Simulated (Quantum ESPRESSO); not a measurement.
The system is CdS (Hawleyite).

```
CELL_PARAMETERS angstrom
0.00000 2.91650 2.91650
2.91650 0.00000 2.91650
2.91650 2.91650 0.00000
ATOMIC_POSITIONS crystal
Cd 0.00000 0.00000 0.00000
S 0.75000 0.75000 0.75000
```

Base run:

- Program: Quantum ESPRESSO 7.5
- Functional: LDA
- Potentials or basis: PseudoDojo 0.4 FR PBE standard
- Cutoff: 1388 eV
- Density cutoff: 5551 eV
- k mesh: 8 × 8 × 8
- Occupations: fermi-dirac, width 0.05 eV
- Spin: spin-orbit coupling, no magnetisation

Its results: band gap on the k mesh 0.82 eV, direct.

Problem. The run is repeated on the same cell with these changes: functional from LDA to PBE. What comes out?

Solution. Band gap on the k mesh 1.13 eV, direct.

Time and hardware: of two timed runs behind this (inputs of 2 atoms), the shorter needed 7.5 min of wall time and the longer 7.7 min, on one thread of AMD EPYC 7B13 (Zen 3). The hosts were shared, so the times are rough.
